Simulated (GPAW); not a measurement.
Wanted: an ASE script for a GPAW 26.7.0 run.

| Property | Result |
| --- | --- |
| Task | relaxation of cell and atoms |
| Functional | revPBE |
| Potentials or basis | the program's PAW data sets (release 1.2.1) made for this functional |
| Cutoff | 600 eV |
| Basis | pw |
| k mesh | 9 × 9 × 9 |
| Occupations | fermi-dirac, width 0.05 eV |
| Spin | no spin polarisation |
| Maxiter | 150 |
| Optimizer | BFGS |
| Fmax | 0.02 eV/Å |
| Max steps | 60 |
| Convergence | density=1e-05 forces=0.0001 |

The structure of ZrS lies in POSCAR:

```
ZrS
1.0
    0.0000000000      2.6250000000      2.6250000000
    2.6250000000      0.0000000000      2.6250000000
    2.6250000000      2.6250000000      0.0000000000
Zr S
1 1
Direct
    0.0000000000      0.0000000000      0.0000000000
    0.5000000000      0.5000000000      0.5000000000
```

These files were run (other wordings do the same):

run.py

```python
from ase.filters import FrechetCellFilter
from ase.io import read, write
from ase.optimize import BFGS
from gpaw import GPAW, PW

atoms = read('POSCAR')

calc = GPAW(mode=PW(600),
            xc='revPBE',
            kpts={'size': (9, 9, 9), 'gamma': True},
            occupations={'name': 'fermi-dirac', 'width': 0.05},
            nbands=19,
            convergence={'density': 1e-05, 'forces': 0.0001},
            maxiter=150,
            txt='gpaw.txt')
atoms.calc = calc
opt = BFGS(FrechetCellFilter(atoms), trajectory='relax.traj', logfile='-')
done = opt.run(fmax=0.02, steps=60)
calc.write('gs.gpw')
write('result.traj', atoms)
print('Converged:', done)
print('Cell:', atoms.cell.cellpar().round(4))
print('Volume:', round(atoms.get_volume(), 4))
print(atoms.get_scaled_positions().round(5))
```

Potentials or basis: the program's PAW data sets (release 1.2.1) made for this functional, pw.

Launch:

```console
$ OMP_NUM_THREADS=1 python run.py
```

It gave:

| Property | Result |
| --- | --- |
| Relaxed volume | 18.03 Å³/atom |
| Relaxed cell | a = 3.708 Å, b = 3.708 Å, c = 3.708 Å, α = 60.00°, β = 60.00°, γ = 60.00° |
| Space group after relaxing (to 0.05 Å) | Fm-3m (No. 225) |
| Energy gained by relaxing | 0.0 meV/atom |
| Ionic steps | 3 |
| Pressure after relaxing | 0.0 GPa |
| Band gap on the k mesh | none (metal or under the smearing width) |

Caveat: the real-space grid changes only in steps as the cell moves.

It took 34 s on 1 thread of Intel(R) Xeon(R) 6975P-C (Granite Rapids) (shared host), peak memory 0.2 GiB.
